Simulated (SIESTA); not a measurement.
Write the native input for SIESTA 5.4.2 that does the following.

| Quantity | Value |
| --- | --- |
| Task | single point |
| Functional | PBE |
| Potentials or basis | PseudoDojo 0.4 standard (PBE files) |
| Basis | DZP (energy shift 0.003 Ry; two zetas on semicore shells) |
| Grid cutoff | 800 Ry |
| Energy shift | 0.003 Ry |
| k mesh | 8 × 8 × 5 |
| Occupations | fermi-dirac, width 0.05 eV |
| Spin | no spin polarisation |

Crystal: SnIr.

```xyz
4
Lattice="3.9800 0.0000 0.0000 -1.9900 3.4468 0.0000 0.0000 0.0000 5.5560" Properties=species:S:1:pos:R:3 pbc="T T T"
Ir    0.0000    0.0000    2.7780
Ir    0.0000    0.0000    0.0000
Sn    1.9900    1.1489    4.1670
Sn    0.0000    2.2979    1.3890
```

The input as run:

SnIr.fdf

```
SystemName                      SnIr
SystemLabel                     SnIr
NumberOfSpecies                 2
NumberOfAtoms                   4
%block ChemicalSpeciesLabel
  1  77 Ir
  2  50 Sn
%endblock ChemicalSpeciesLabel

LatticeConstant                 1.0 Ang
%block LatticeVectors
     3.9800000000     0.0000000000     0.0000000000
    -1.9900000000     3.4467811071     0.0000000000
     0.0000000000     0.0000000000     5.5560000000
%endblock LatticeVectors
AtomicCoordinatesFormat         Fractional
%block AtomicCoordinatesAndAtomicSpecies
     0.0000000000     0.0000000000     0.5000000000  1  Ir
     0.0000000000     0.0000000000     0.0000000000  1  Ir
     0.6666666667     0.3333333333     0.7500000000  2  Sn
     0.3333333333     0.6666666667     0.2500000000  2  Sn
%endblock AtomicCoordinatesAndAtomicSpecies

%block kgrid.MonkhorstPack
    8   0   0  0.0
    0   8   0  0.0
    0   0   5  0.0
%endblock kgrid.MonkhorstPack
XC.Functional                   GGA
XC.Authors                      PBE
PAO.BasisSize                   DZP
PAO.EnergyShift                 0.003 Ry
Mesh.Cutoff                     800 Ry
OccupationFunction              FD
ElectronicTemperature           0.05 eV
MaxSCFIterations                120
SCF.MustConverge                false
SCF.Mixer.Method                Pulay
SCF.Mixer.Weight                0.25
SCF.Mixer.History               8
SCF.DM.Tolerance                5.0e-05
SCF.H.Tolerance                 1.0e-03 eV
WriteForces                     true
Charge.Mulliken                 end
Charge.Hirshfeld                end
Charge.Voronoi                  end
SaveRho                         true
SaveElectrostaticPotential      true
%block PAO.Basis
  Ir 5
  n=5 0 2
    2.793 0.000
  n=6 0 2
    6.789 0.000
  n=5 1 2
    3.326 0.000
  n=6 1 1
    6.789
  n=5 2 2
    5.613 0.000
  Sn 4
  n=5 0 2
    6.432 0.000
  n=5 1 2
    8.686 0.000
  n=4 2 2
    3.759 0.000
  n=5 2 1
    8.686
%endblock PAO.Basis
```

Potentials or basis: PseudoDojo 0.4 standard (PBE files), DZP (energy shift 0.003 Ry; two zetas on semicore shells).

Launch:

```console
$ siesta < SnIr.fdf > SnIr.out 2>&1
```

It gave:

| Property | Result |
| --- | --- |
| Pressure | 10.8 GPa |
| Band gap on the k mesh | none (metal or under the smearing width) |
| Hirshfeld charges | Ir +0.03; Sn -0.03 e |

Caveat: Mulliken charges of long-ranged orbitals can have an unphysical sign; short orbitals over semicore shells can move pressures by several GPa; the valence orbitals were made in a potential fitted to the semicore shell under them, which widens gaps by tenths of an eV or more; the basis of atomic orbitals isn't converged, which shifts pressures, moduli and gaps.

Wall time 2.3 min on 1 thread of Arm Neoverse V1, with other jobs on the host, peak memory 0.47 GiB.
